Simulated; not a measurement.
EuIn2Au, settings compared

input.yaml:

```yaml
crystal:
  lattice:
    - [2.37833202, 5.61684694, 0.0]
    - [2.37833202, -5.61684694, 0.0]
    - [0.0, 0.0, -7.65679632]
  atoms:
    - { symbol: In, position: [0.36364, 0.63636, 0.94763] }
    - { symbol: In, position: [0.63636, 0.36364, 0.44763] }
    - { symbol: In, position: [0.63636, 0.36364, 0.05237] }
    - { symbol: In, position: [0.36364, 0.63636, 0.55237] }
    - { symbol: Au, position: [0.78946, 0.21054, 0.75] }
    - { symbol: Au, position: [0.21054, 0.78946, 0.25] }
    - { symbol: Eu, position: [0.07593, 0.92407, 0.75], spin: 6.8 }
    - { symbol: Eu, position: [0.92407, 0.07593, 0.25], spin: 6.8 }
kpoints:
  mp_grid: { grid: [4, 4, 3], shift: [0, 0, 0] }
magnetization:
  spin_polarized: true
scf:
  occupations: { method: fermi_dirac }
hamiltonian:
  pseudopotentials: { kind: paw }
  xc: pbe
basis:
  ecutwfc: 420
output:
  forces: true
  stress: true
  eigenvalues: true
  write_density: true
  write_potential: true
  elf: true
  volumetric_format: npy
```

Launch command:

```bash
dft run input.yaml --threads 1 --pin off --max-ram 2560MiB --backend cpu --events-out ev --progress --plain --runs-dir out
```

Origin of the cell: a database entry, scaled a little.

The smearing width isn't typed, so it takes its default of 0.1 eV.

Output of this run (shortened):

```
SCF iter   1: F=—  HF=-66236.168105 eV  Δρ=8.76e-2  dr2=9.29e1  dr2_m=1.47e0  M=13.874 μB ∫|m|=14.535 μB  defer=1
SCF iter   2: F=—  HF=-66227.555050 eV  Δρ=2.97e-2  dr2=7.83e0  dr2_m=3.75e-1  M=13.822 μB ∫|m|=14.083 μB  defer=120
SCF iter   3: F=—  HF=-66227.196861 eV  Δρ=1.60e-2  dr2=1.66e0  dr2_m=1.24e-1  M=13.842 μB ∫|m|=14.051 μB  defer=117
SCF iter   4: F=—  HF=-66227.576136 eV  Δρ=5.39e-3  dr2=2.91e-1  dr2_m=5.98e-3  M=13.948 μB ∫|m|=14.126 μB  defer=119
SCF iter   5: F=—  HF=-66227.507588 eV  Δρ=2.46e-3  dr2=4.63e-2  dr2_m=1.29e-3  M=13.978 μB ∫|m|=14.159 μB  defer=183
[… 4 lines left out …]
SCF iter  10: F=—  HF=-66227.507754 eV  Δρ=1.66e-5  dr2=2.17e-6  dr2_m=9.51e-8  M=13.984 μB ∫|m|=14.164 μB  defer=185
SCF iter  11: F=—  HF=-66227.507754 eV  Δρ=6.23e-6  dr2=2.26e-7  dr2_m=1.69e-8  M=13.983 μB ∫|m|=14.164 μB  defer=185
SCF iter  12: F=—  HF=-66227.507754 eV  Δρ=5.49e-6  dr2=7.58e-8  dr2_m=1.37e-8  M=13.983 μB ∫|m|=14.164 μB  defer=185
SCF iter  13: F=—  HF=-66227.507755 eV  Δρ=1.01e-6  dr2=7.18e-9  dr2_m=2.20e-10  M=13.983 μB ∫|m|=14.164 μB  defer=185
SCF iter  14: F=-66227.507755 eV  HF=-66227.507755 eV  Δρ=2.89e-7  dr2=6.05e-10  dr2_m=1.24e-11  M=13.983 μB ∫|m|=14.164 μB
SCF 1 converged in 14 iterations: F = -66227.507755 eV  dr2 = 6.05e-10
SCF converged after 14 iterations
Magnetization: 13.9835 μB (68.9917 up, 55.0083 down)
Absolute magnetization: 14.1630 μB (∫|ρ↑−ρ↓|, with the PAW one-centre terms)
Spin contamination: 0.1163 ħ² per cell (⟨S²⟩ above its minimum at these occupations)
Per-site moments (μB) at R_I (Å): [(-0.005930, 1.189694), (-0.005930, 1.189694), (-0.005930, 1.189694), (-0.005930, 1.189694), (-0.008227, 1.189694), (-0.008227, 1.189694), (6.778434, 1.327473), (6.778434, 1.327473)]
Free energy (F): -66227.507755 eV
Harris-Foulkes:  -66227.507755 eV  (|F-HF|=2.62e-10)
Internal energy: -66227.283537 eV  (E = F + TS)
E sigma→0 (E₀):  -66227.395646 eV
Entropy (-TS):   -0.224217 eV (-28.027 meV/atom)
Fermi energy:    12.548129 eV
--- Per-component energies (eV) ---
  E_band       = -687.476162
  E_kinetic    = 2884.094640
  E_local      = -12931.767095  (includes V_loc(G=0)·N_el)
  E_nonlocal   = 2547.496556
  E_hartree    = 5269.446869
  E_xc         = -1676.737084
  E_vxc        = -1359.897650  (∫ρ·V_xc dr)
  E_paw        = -48798.606117  (= ΣΔE_a)
  E_vpaw       = -2366.298533  (= ΣTr[D̂ρ^β])
  E_aug_tail   = 0.002970  (compensation charges beyond the density's cutoff)
  E_ewald      = -13521.214277
  E_smearing   = -0.224217  (= −TS)
  Σ components = -66227.507755   (vs F -66227.507755, Δ=0.00e0)
[… 4 lines left out …]
  atom   4  In     0.000000     0.088053     0.099858
  atom   5  Au     0.000000     0.011349     0.000000
  atom   6  Au     0.000000    -0.011349     0.000000
  atom   7  Eu     0.000000     0.012866     0.000000
  atom   8  Eu     0.000000    -0.012866    -0.000000
  max |Σ_I F_I| component: 1.39e-17 eV/Å
--- Stress (GPa, compression-positive) ---
       -1.173832      -0.000000       0.000000
       -0.000000      -0.807817      -0.000000
        0.000000      -0.000000      -0.394788
  P = ⅓ Tr σ = -0.7921 GPa (-7.921 kbar)
```

The same input was run again with these changes:

1. `kpoints.mp_grid.grid` [4, 4, 3] → [1, 1, 1]
2. `hamiltonian.hubbard` default → { sites: [{ species: Au, l: d, u_eff: 4.0 }], double_counting: amf }; `scf.mixing.algorithm` default → msr1; `scf.mixing.beta` default → 0.3
3. `magnetization` { spin_polarized: true } → { spin_polarized: true, initial_magnetization: 15 }; `scf.max_iter` default → 80; typed moments: Eu7 6.8, Eu8 6.8

```tsv
run	end	SCF iterations	P (GPa)	max force component (eV/Å)	gap on mesh (eV)	moment (μB)	ΔE(σ→0) (meV/atom)
base	converged	14	-0.79	0.100	none	13.98	0
1	converged	25	3.85	1.206	–	13.98	569.07
2	converged	25	-0.80	0.101	none	13.98	–
3	converged	15	-0.79	0.100	none	13.98	0.00
```

Energies are compared only where functional, datasets, charge and starting cell are the same.

Not properties of the system: run 1 (too coarse or loose: `kpoints.mp_grid.grid` = [1, 1, 1]).

Caveats of the base run: f shells without a U or exact exchange are poorly placed; no spin-orbit coupling, though heavy elements are present; one start, so the magnetic state may not be the lowest; the k mesh is coarse if the cell is a metal.

The base run ran for 64 s on 1 thread of Arm Neoverse V1, with other jobs on the host, peak memory 0.77 GiB, from the program's own first density.
